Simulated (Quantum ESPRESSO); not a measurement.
# Nb (Im-3m) in Quantum ESPRESSO: further runs

One crystal, Nb, is run at these levels: PBEsol, PBE; tasks: phonons and electron-phonon coupling.

Everything below comes from runs of Quantum ESPRESSO 7.5. Logs are shortened: lines on timing, memory, paths and dates and some standing lists are left out, and cuts for length are marked.

**1. Starting point**

Symmetry: Im-3m, No. 229, cubic system. Conventional cell: a = 3.328 Å, b = 3.328 Å, c = 3.328 Å, α = 90.00°, β = 90.00°, γ = 90.00°. Around Nb (site symmetry m-3m) lie 8 Nb at 2.88 Å.

**2. Phonons and electron-phonon coupling, PBEsol**

pw.in reads:

```
&CONTROL
  calculation = 'scf'
  prefix = 'pwscf'
  outdir = './tmp'
  pseudo_dir = './pseudo'
  tprnfor = .true.
  tstress = .true.
  disk_io = 'low'
/
&SYSTEM
  ibrav = 0
  nat = 1
  ntyp = 1
  ecutwfc = 45
  ecutrho = 360
  nbnd = 12
  occupations = 'smearing'
  smearing = 'mp'
  degauss = 0.01999163
/
&ELECTRONS
  conv_thr = 2d-10
  electron_maxstep = 120
  mixing_beta = 0.5
/
ATOMIC_SPECIES
Nb    92.9064 nb_pbesol_v1.uspp.F.UPF
CELL_PARAMETERS angstrom
  -1.6639500000    1.6639500000    1.6639500000
   1.6639500000   -1.6639500000    1.6639500000
   1.6639500000    1.6639500000   -1.6639500000
ATOMIC_POSITIONS crystal
Nb     0.0000000000    0.0000000000    0.0000000000
K_POINTS automatic
12 12 12 0 0 0
```

relax.in reads:

```
&CONTROL
  calculation = 'vc-relax'
  prefix = 'pwscf'
  outdir = './tmp'
  pseudo_dir = './pseudo'
  tprnfor = .true.
  tstress = .true.
  disk_io = 'low'
  nstep = 40
  forc_conv_thr = 0.0001
  etot_conv_thr = 1d-06
/
&SYSTEM
  ibrav = 0
  nat = 1
  ntyp = 1
  ecutwfc = 45
  ecutrho = 360
  nbnd = 12
  occupations = 'smearing'
  smearing = 'mp'
  degauss = 0.01999163
/
&ELECTRONS
  conv_thr = 2d-10
  electron_maxstep = 120
  mixing_beta = 0.5
/
&IONS
  ion_dynamics = 'bfgs'
/
&CELL
  cell_dynamics = 'bfgs'
  press = 0
  press_conv_thr = 0.2
/
ATOMIC_SPECIES
Nb    92.9064 nb_pbesol_v1.uspp.F.UPF
CELL_PARAMETERS angstrom
  -1.6639500000    1.6639500000    1.6639500000
   1.6639500000   -1.6639500000    1.6639500000
   1.6639500000    1.6639500000   -1.6639500000
ATOMIC_POSITIONS crystal
Nb     0.0000000000    0.0000000000    0.0000000000
K_POINTS automatic
12 12 12 0 0 0
```

scf2.in reads:

```
&CONTROL
  calculation = 'scf'
  prefix = 'pwscf'
  outdir = './tmp'
  pseudo_dir = './pseudo'
  tprnfor = .true.
  tstress = .true.
  disk_io = 'low'
/
&SYSTEM
  ibrav = 0
  nat = 1
  ntyp = 1
  ecutwfc = 45
  ecutrho = 360
  nbnd = 12
  occupations = 'smearing'
  smearing = 'mp'
  degauss = 0.01999163
/
&ELECTRONS
  conv_thr = 1d-13
  electron_maxstep = 120
  mixing_beta = 0.5
  startingpot = 'file'
  startingwfc = 'file'
/
ATOMIC_SPECIES
Nb    92.9064 nb_pbesol_v1.uspp.F.UPF
CELL_PARAMETERS angstrom
  -1.6341609312    1.6341609312    1.6341609312
   1.6341609312   -1.6341609312    1.6341609312
   1.6341609312    1.6341609312   -1.6341609312
ATOMIC_POSITIONS crystal
Nb     0.0000000000    0.0000000000    0.0000000000
K_POINTS automatic
12 12 12 0 0 0
```

dense.in reads:

```
&CONTROL
  calculation = 'scf'
  prefix = 'pwscf'
  outdir = './tmp'
  pseudo_dir = './pseudo'
  tprnfor = .true.
  tstress = .true.
  disk_io = 'low'
/
&SYSTEM
  ibrav = 0
  nat = 1
  ntyp = 1
  ecutwfc = 45
  ecutrho = 360
  nbnd = 12
  occupations = 'smearing'
  smearing = 'mp'
  degauss = 0.01999163
  la2F = .true.
/
&ELECTRONS
  conv_thr = 1d-12
  electron_maxstep = 120
  mixing_beta = 0.5
  startingpot = 'file'
/
ATOMIC_SPECIES
Nb    92.9064 nb_pbesol_v1.uspp.F.UPF
CELL_PARAMETERS angstrom
  -1.6341609312    1.6341609312    1.6341609312
   1.6341609312   -1.6341609312    1.6341609312
   1.6341609312    1.6341609312   -1.6341609312
ATOMIC_POSITIONS crystal
Nb     0.0000000000    0.0000000000    0.0000000000
K_POINTS automatic
36 36 36 0 0 0
```

scf3.in reads:

```
&CONTROL
  calculation = 'scf'
  prefix = 'pwscf'
  outdir = './tmp'
  pseudo_dir = './pseudo'
  tprnfor = .true.
  tstress = .true.
  disk_io = 'low'
/
&SYSTEM
  ibrav = 0
  nat = 1
  ntyp = 1
  ecutwfc = 45
  ecutrho = 360
  nbnd = 12
  occupations = 'smearing'
  smearing = 'mp'
  degauss = 0.01999163
/
&ELECTRONS
  conv_thr = 1d-12
  electron_maxstep = 120
  mixing_beta = 0.5
  startingpot = 'file'
/
ATOMIC_SPECIES
Nb    92.9064 nb_pbesol_v1.uspp.F.UPF
CELL_PARAMETERS angstrom
  -1.6341609312    1.6341609312    1.6341609312
   1.6341609312   -1.6341609312    1.6341609312
   1.6341609312    1.6341609312   -1.6341609312
ATOMIC_POSITIONS crystal
Nb     0.0000000000    0.0000000000    0.0000000000
K_POINTS automatic
12 12 12 0 0 0
```

ph.in reads:

```
phonon_bands of Nb
&INPUTPH
  prefix = 'pwscf'
  outdir = './tmp'
  tr2_ph = 1d-18
  fildyn = 'dyn'
  niter_ph = 90
  alpha_mix(1) = 0.4
  ldisp = .true.
  nq1 = 4
  nq2 = 4
  nq3 = 4
  electron_phonon = 'interpolated'
  el_ph_sigma = 0.005
  el_ph_nsigma = 10
  fildvscf = 'dvscf'
/
```

q2r.in reads:

```
&INPUT
  fildyn = 'dyn'
  zasr = 'crystal'
  flfrc = 'fc'
  la2F = .true.
/
```

matdyn.in reads:

```
&INPUT
  asr = 'crystal'
  flfrc = 'fc'
  flfrq = 'freq'
  q_in_cryst_coord = .true.
  flvec = ' '
/
80
 0.0000000000  0.0000000000  0.0000000000
 0.0312500000 -0.0312500000  0.0312500000
 0.0625000000 -0.0625000000  0.0625000000
 0.0937500000 -0.0937500000  0.0937500000
 0.1250000000 -0.1250000000  0.1250000000
 0.1562500000 -0.1562500000  0.1562500000
 0.1875000000 -0.1875000000  0.1875000000
 0.2187500000 -0.2187500000  0.2187500000
 0.2500000000 -0.2500000000  0.2500000000
 0.2812500000 -0.2812500000  0.2812500000
 0.3125000000 -0.3125000000  0.3125000000
 0.3437500000 -0.3437500000  0.3437500000
 0.3750000000 -0.3750000000  0.3750000000
 0.4062500000 -0.4062500000  0.4062500000
 0.4375000000 -0.4375000000  0.4375000000
 0.4687500000 -0.4687500000  0.4687500000
 0.5000000000 -0.5000000000  0.5000000000
 0.4545454545 -0.4545454545  0.5000000000
 0.4090909091 -0.4090909091  0.5000000000
 0.3636363636 -0.3636363636  0.5000000000
 0.3181818182 -0.3181818182  0.5000000000
 0.2727272727 -0.2727272727  0.5000000000
 0.2272727273 -0.2272727273  0.5000000000
 0.1818181818 -0.1818181818  0.5000000000
 0.1363636364 -0.1363636364  0.5000000000
 0.0909090909 -0.0909090909  0.5000000000
 0.0454545455 -0.0454545455  0.5000000000
 0.0000000000  0.0000000000  0.5000000000
 0.0000000000  0.0000000000  0.4583333333
 0.0000000000  0.0000000000  0.4166666667
 0.0000000000  0.0000000000  0.3750000000
 0.0000000000  0.0000000000  0.3333333333
 0.0000000000  0.0000000000  0.2916666667
 0.0000000000  0.0000000000  0.2500000000
 0.0000000000  0.0000000000  0.2083333333
 0.0000000000  0.0000000000  0.1666666667
 0.0000000000  0.0000000000  0.1250000000
 0.0000000000  0.0000000000  0.0833333333
 0.0000000000  0.0000000000  0.0416666667
 0.0000000000  0.0000000000  0.0000000000
 0.0166666667  0.0166666667  0.0166666667
 0.0333333333  0.0333333333  0.0333333333
 0.0500000000  0.0500000000  0.0500000000
 0.0666666667  0.0666666667  0.0666666667
 0.0833333333  0.0833333333  0.0833333333
 0.1000000000  0.1000000000  0.1000000000
 0.1166666667  0.1166666667  0.1166666667
 0.1333333333  0.1333333333  0.1333333333
 0.1500000000  0.1500000000  0.1500000000
 0.1666666667  0.1666666667  0.1666666667
 0.1833333333  0.1833333333  0.1833333333
 0.2000000000  0.2000000000  0.2000000000
 0.2166666667  0.2166666667  0.2166666667
 0.2333333333  0.2333333333  0.2333333333
 0.2500000000  0.2500000000  0.2500000000
 0.2666666667  0.2000000000  0.2666666667
 0.2833333333  0.1500000000  0.2833333333
 0.3000000000  0.1000000000  0.3000000000
 0.3166666667  0.0500000000  0.3166666667
 0.3333333333  0.0000000000  0.3333333333
 0.3500000000 -0.0500000000  0.3500000000
 0.3666666667 -0.1000000000  0.3666666667
 0.3833333333 -0.1500000000  0.3833333333
 0.4000000000 -0.2000000000  0.4000000000
 0.4166666667 -0.2500000000  0.4166666667
 0.4333333333 -0.3000000000  0.4333333333
 0.4500000000 -0.3500000000  0.4500000000
 0.4666666667 -0.4000000000  0.4666666667
 0.4833333333 -0.4500000000  0.4833333333
 0.5000000000 -0.5000000000  0.5000000000
 0.2500000000  0.2500000000  0.2500000000
 0.2222222222  0.2222222222  0.2777777778
 0.1944444444  0.1944444444  0.3055555556
 0.1666666667  0.1666666667  0.3333333333
 0.1388888889  0.1388888889  0.3611111111
 0.1111111111  0.1111111111  0.3888888889
 0.0833333333  0.0833333333  0.4166666667
 0.0555555556  0.0555555556  0.4444444444
 0.0277777778  0.0277777778  0.4722222222
 0.0000000000  0.0000000000  0.5000000000
```

matdyn_dos.in reads:

```
&INPUT
  asr = 'crystal'
  flfrc = 'fc'
  dos = .true.
  fldos = 'phdos'
  nk1 = 18
  nk2 = 18
  nk3 = 18
  deltaE = 1
  flvec = ' '
  flfrq = ' '
/
```

matdyn_a2f.in reads:

```
&INPUT
  asr = 'crystal'
  flfrc = 'fc'
  la2F = .true.
  dos = .true.
  fldos = 'dos2'
  nk1 = 14
  nk2 = 14
  nk3 = 14
  ndos = 60
  el_ph_nsigma = 10
  flfrq = 'dosfreq2'
  flvec = ' '
/
```

matdyn_mesh.in reads:

```
&INPUT
  asr = 'crystal'
  flfrc = 'fc'
  flfrq = 'mesh'
  q_in_cryst_coord = .true.
  flvec = ' '
/
1000
 0.05000000  0.05000000  0.05000000
 0.05000000  0.05000000  0.15000000
 0.05000000  0.05000000  0.25000000
[... 997 further points of the even 10 x 10 x 10 mesh, shifted by half a step ...]
```

Potentials or basis: GBRV 1.5 PBEsol.

Launch:

```bash
$ OMP_NUM_THREADS=1 mpirun -n 4 pw.x -nk 4 -in pw.in > pw.out
$ OMP_NUM_THREADS=1 mpirun -n 4 pw.x -nk 4 -in relax.in > relax.out
$ OMP_NUM_THREADS=1 mpirun -n 4 pw.x -nk 4 -in scf2.in > scf2.out
$ OMP_NUM_THREADS=1 mpirun -n 4 pw.x -nk 4 -in dense.in > dense.out
$ OMP_NUM_THREADS=1 mpirun -n 4 pw.x -nk 4 -in scf3.in > scf3.out
$ OMP_NUM_THREADS=1 mpirun -n 4 ph.x -nk 4 -in ph.in > ph.out
$ OMP_NUM_THREADS=1 mpirun -n 1 q2r.x -in q2r.in > q2r.out
$ OMP_NUM_THREADS=1 mpirun -n 1 matdyn.x -in matdyn.in > matdyn.out
$ OMP_NUM_THREADS=1 mpirun -n 1 matdyn.x -in matdyn_dos.in > matdyn_dos.out
$ OMP_NUM_THREADS=1 mpirun -n 1 matdyn.x -in matdyn_a2f.in > matdyn_a2f.out
$ OMP_NUM_THREADS=1 mpirun -n 1 matdyn.x -in matdyn_mesh.in > matdyn_mesh.out
```

pw.out:

```text
This program is part of the open-source Quantum ESPRESSO suite
     for quantum simulation of materials; please cite
[... 6 lines left out ...]
     using ibrav=0 with symmetry is DISCOURAGED, use correct ibrav instead

     K-points division:     npool     =       4
     Subspace diagonalization in iterative solution of the eigenvalue problem:
     a serial algorithm will be used

     G-vector sticks info
     --------------------
     sticks:   dense  smooth     PW     G-vecs:    dense   smooth      PW
     Sum         801     399    159                14363     5089    1253

     Using Slab Decomposition

     bravais-lattice index     =            0
     lattice parameter (alat)  =       5.4463  a.u.
     unit-cell volume          =     124.3591 (a.u.)^3
     number of atoms/cell      =            1
     number of atomic types    =            1
     number of electrons       =        13.00
     number of Kohn-Sham states=           12
     kinetic-energy cutoff     =      45.0000  Ry
     charge density cutoff     =     360.0000  Ry
     scf convergence threshold =      2.0E-10
     mixing beta               =       0.5000
     number of iterations used =            8  plain     mixing
     Exchange-correlation= SLA  PW   PSX  PSC
                           (   1   4  10   8   0   0   0)

     celldm(1)=   5.446278  celldm(2)=   0.000000  celldm(3)=   0.000000
     celldm(4)=   0.000000  celldm(5)=   0.000000  celldm(6)=   0.000000

     crystal axes: (cart. coord. in units of alat)
               a(1) = (  -0.577350   0.577350   0.577350 )
               a(2) = (   0.577350  -0.577350   0.577350 )
               a(3) = (   0.577350   0.577350  -0.577350 )

     reciprocal axes: (cart. coord. in units 2 pi/alat)
               b(1) = ( -0.000000  0.866025  0.866025 )
               b(2) = (  0.866025 -0.000000  0.866025 )
               b(3) = (  0.866025  0.866025  0.000000 )

     PseudoPot. # 1 for Nb read from file:
     nb_pbesol_v1.uspp.F.UPF
     Pseudo is Ultrasoft + core correction, Zval = 13.0
     Generated by new atomic code, or converted to UPF format
     Using radial grid of  887 points,  6 beta functions with:
                l(1) =   0
                l(2) =   0
                l(3) =   1
                l(4) =   1
                l(5) =   2
                l(6) =   2
     Q(r) pseudized with  6 coefficients,  rinner =    1.000   1.000   1.000
                                                       1.000   1.000

     atomic species   valence    mass     pseudopotential
     Nb               13.00    92.90640     Nb( 1.00)

     48 Sym. Ops., with inversion, found

   Cartesian axes

     site n.     atom                  positions (alat units)
         1        Nb     tau(   1) = (   0.0000000   0.0000000   0.0000000  )

     number of k points=    72  Methfessel-Paxton smearing, width (Ry)=  0.0200
                       cart. coord. in units 2pi/alat
        k(    1) = (   0.0000000   0.0000000   0.0000000), wk =   0.0011574
        k(    2) = (   0.0721688   0.0721688   0.0000000), wk =   0.0138889
        k(    3) = (   0.1443376   0.1443376   0.0000000), wk =   0.0138889
        k(    4) = (   0.2165064   0.2165064   0.0000000), wk =   0.0138889
        k(    5) = (   0.2886751   0.2886751   0.0000000), wk =   0.0138889
        k(    6) = (   0.3608439   0.3608439   0.0000000), wk =   0.0138889
[... 64 lines left out ...]
        k(   71) = (  -0.8660254  -0.0721688  -0.0721688), wk =   0.0138889
        k(   72) = (  -0.8660254  -0.8660254  -0.8660254), wk =   0.0011574

     Dense  grid:    14363 G-vectors     FFT dimensions: (  36,  36,  36)

     Smooth grid:     5089 G-vectors     FFT dimensions: (  24,  24,  24)

     Initial potential from superposition of free atoms

     starting charge      12.9975, renormalised to      13.0000
     Starting wfcs are   13 randomized atomic wfcs

     Self-consistent Calculation

     iteration #  1     ecut=    45.00 Ry     beta= 0.50
     Davidson diagonalization with overlap
     ethr =  1.00E-02,  avg # of iterations =  4.1

     Threshold (ethr) on eigenvalues was too large:
     Diagonalizing with lowered threshold

     Davidson diagonalization with overlap
     ethr =  7.38E-04,  avg # of iterations =  1.2

     total energy              =    -117.91255544 Ry
     estimated scf accuracy    <       0.09688830 Ry

     iteration #  2     ecut=    45.00 Ry     beta= 0.50
     Davidson diagonalization with overlap
     ethr =  7.45E-04,  avg # of iterations =  2.0

     total energy              =    -117.92536269 Ry
     estimated scf accuracy    <       0.00372860 Ry

     iteration #  3     ecut=    45.00 Ry     beta= 0.50
     Davidson diagonalization with overlap
     ethr =  2.87E-05,  avg # of iterations =  2.7

     total energy              =    -117.92571487 Ry
     estimated scf accuracy    <       0.00041327 Ry
[... 19 lines left out ...]
     total energy              =    -117.92573607 Ry
     estimated scf accuracy    <       0.00000002 Ry

     iteration #  7     ecut=    45.00 Ry     beta= 0.50
     Davidson diagonalization with overlap
     ethr =  1.46E-10,  avg # of iterations =  2.1

     total energy              =    -117.92573608 Ry
     estimated scf accuracy    <          4.3E-10 Ry

     iteration #  8     ecut=    45.00 Ry     beta= 0.50
     Davidson diagonalization with overlap
     ethr =  3.30E-12,  avg # of iterations =  2.7

     End of self-consistent calculation

          k = 0.0000 0.0000 0.0000 (   627 PWs)   bands (ev):

   -36.9340 -12.3095 -12.3095 -12.3095  11.4591  17.7316  17.7316  17.7316
    20.5638  20.5638  31.4680  31.4680

          k = 0.0722 0.0722 0.0000 (   631 PWs)   bands (ev):

   -36.9191 -12.4011 -12.3375 -12.3102  11.7361  17.5631  17.6867  17.9982
    20.3205  20.5659  31.6860  31.9482

          k = 0.1443 0.1443 0.0000 (   637 PWs)   bands (ev):

   -36.8783 -12.6462 -12.4132 -12.3122  12.4810  17.1388  17.4755  18.7754
    19.9998  20.5994  32.0213  33.1827

          k = 0.2165 0.2165 0.0000 (   631 PWs)   bands (ev):

   -36.8220 -12.9696 -12.5149 -12.3150  13.3738  16.6264  17.2594  19.9898
    20.0629  20.7132  31.5628  33.0348
[... 328 lines left out ...]
   -36.5704 -13.1861 -13.1234 -13.1234  14.0537  14.1992  21.3491  21.3491
    22.3447  24.9277  28.3087  28.3087

          k =-0.8660-0.0722-0.0722 (   646 PWs)   bands (ev):

   -36.5592 -13.2113 -13.1534 -13.1289  13.9212  13.9708  21.7068  21.8607
    22.8891  26.1463  26.7841  27.3355

          k =-0.8660-0.8660-0.8660 (   682 PWs)   bands (ev):

   -36.5485 -13.1838 -13.1838 -13.1838  13.7530  13.7530  22.8422  22.8422
    22.8422  26.2068  26.2068  26.2068

     the Fermi energy is    17.3344 ev

!    total energy              =    -117.92573608 Ry
     estimated scf accuracy    <          6.2E-11 Ry
     smearing contrib. (-TS)   =       0.00028890 Ry
     internal energy E=F+TS    =    -117.92602497 Ry

     The total energy is F=E-TS. E is the sum of the following terms:
     one-electron contribution =     -17.01604097 Ry
     hartree contribution      =      15.17178699 Ry
     xc contribution           =     -18.28433125 Ry
     ewald contribution        =     -97.79743974 Ry

     convergence has been achieved in   8 iterations

     Forces acting on atoms (cartesian axes, Ry/au):

     atom    1 type  1   force =     0.00000000    0.00000000    0.00000000

     Total force =     0.000000     Total SCF correction =     0.000000

     Computing stress (Cartesian axis) and pressure

          total   stress  (Ry/bohr**3)                   (kbar)     P=      -93.30
  -0.00063422   0.00000000   0.00000000          -93.30        0.00        0.00
   0.00000000  -0.00063422   0.00000000            0.00      -93.30        0.00
   0.00000000   0.00000000  -0.00063422            0.00        0.00      -93.30

=------------------------------------------------------------------------------=
   JOB DONE.
=------------------------------------------------------------------------------=
```

Run time: 13 min. Hardware: 4 MPI ranks of Arm Neoverse V2, shared host; peak memory 0.36 GiB.

Results:

```
Free energy                            : -1604.4891 eV
Relaxed volume                         : 17.46 Å³/atom
Relaxed cell                           : a = 2.830 Å, b = 2.830 Å, c = 2.830 Å, α = 109.47°, β = 109.47°, γ = 109.47°
Space group after relaxing (to 0.05 Å) : Im-3m (No. 229)
Pressure after relaxing                : 0.0 GPa
Band gap on the k mesh                 : none (metal or under the smearing width)
Highest phonon frequency               : 225 cm⁻¹
Most unstable mode                     : 30i cm⁻¹
```

The path:
```csv
step,energy change (eV),largest force (eV/Å),pressure (GPa),volume (Å³)
1,0.0000,0.0000,-9.33,18.43
2,-0.0292,0.0000,-1.18,17.57
3,-0.0296,0.0000,0.10,17.45
4,-0.0296,0.0000,0.00,17.46
```

Final structure:
```cif
data_structure
_symmetry_space_group_name_H-M 'P 1'
_symmetry_Int_Tables_number 1
_cell_length_a 2.8304
_cell_length_b 2.8304
_cell_length_c 2.8304
_cell_angle_alpha 109.471
_cell_angle_beta 109.471
_cell_angle_gamma 109.471
_cell_volume 17.46
loop_
_atom_site_label
_atom_site_type_symbol
_atom_site_fract_x
_atom_site_fract_y
_atom_site_fract_z
_atom_site_occupancy
Nb1 Nb 0.00000 0.00000 0.00000 1
```

Phonon frequencies in cm⁻¹ (negative: imaginary):
```
               q point  frequencies
 (0.000, 0.000, 0.000)        0 0 0
(0.219, -0.219, 0.219)    85 85 203
(0.438, -0.438, 0.438)  210 220 220
(0.273, -0.273, 0.500)  149 201 201
 (0.000, 0.000, 0.458)  148 176 193
 (0.000, 0.000, 0.167)    16 69 103
 (0.050, 0.050, 0.050)     35 35 75
 (0.167, 0.167, 0.167)  119 119 212
 (0.283, 0.150, 0.283)  162 189 189
(0.400, -0.200, 0.400)  144 195 195
 (0.250, 0.250, 0.250)  184 184 184
 (0.056, 0.056, 0.444)  148 173 198
```

Phonon frequencies at the corners of the path (cm⁻¹, interpolated; i marks imaginary ones):
```
point  frequencies
    Γ        0 0 0
    H  225 225 225
    N  150 179 195
    P  184 184 184
```

Phonon states per cell in windows of 20 cm⁻¹ (negative: imaginary):
| from (cm⁻¹) | total |
| --- | --- |
| -40 | 0.00 |
| -20 | 0.02 |
| 0 | 0.03 |
| 20 | 0.04 |
| 40 | 0.07 |
| 60 | 0.11 |
| 80 | 0.15 |
| 100 | 0.23 |
| 120 | 0.54 |
| 140 | 0.40 |
| 160 | 0.39 |
| 180 | 0.60 |
| 200 | 0.43 |
| 220 | 0.01 |

Caveat: some modes are imaginary; λ from interpolated matrix elements is rough: modes that symmetry makes equal can differ by tens of percent.

(Continued in part 2 of 2.)
